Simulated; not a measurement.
VRu:

```xyz
2
Lattice="2.9900 0.0000 0.0000 0.0000 2.9900 0.0000 0.0000 0.0000 2.9900" Properties=species:S:1:pos:R:3 pbc="T T T"
Ru    0.0000    0.0000    0.0000
V     1.4950    1.4950    1.4950
```

Base run:

```yaml
Program: an electronic-structure code
Functional: PBEsol
Potentials_or_basis: all-electron LAPW, scalar-relativistic
Cutoff: 280 eV (chosen from the basis error)
Basis_error_allowed: 0.001 eV/atom
k_mesh: 9 × 9 × 9
Occupations: fermi-dirac, width 0.05 eV
Spin: collinear spin, ferromagnetic start
Starting_moments: "[1.0, 2.0] μB"
```

Its results: pressure -4.7 GPa; net moment 0.41 μB per cell.

Q: The run is repeated on the same cell with these changes: functional from PBEsol to LDA. What comes out?

A: Pressure -11.1 GPa; net moment 0.00 μB per cell.

LDA binds more tightly than PBEsol, so the same cell stands under less pressure.

Caveats: the starting moments weren't kept (some runs).

Wall-clock times with 2 atoms in the input: PBEsol band structure, 20 s; LDA band structure, 68 s. They ran on 2 threads of Arm Neoverse V1. The times give a sense of scale, and aren't a controlled comparison. The hosts were shared, and the program was a development build.
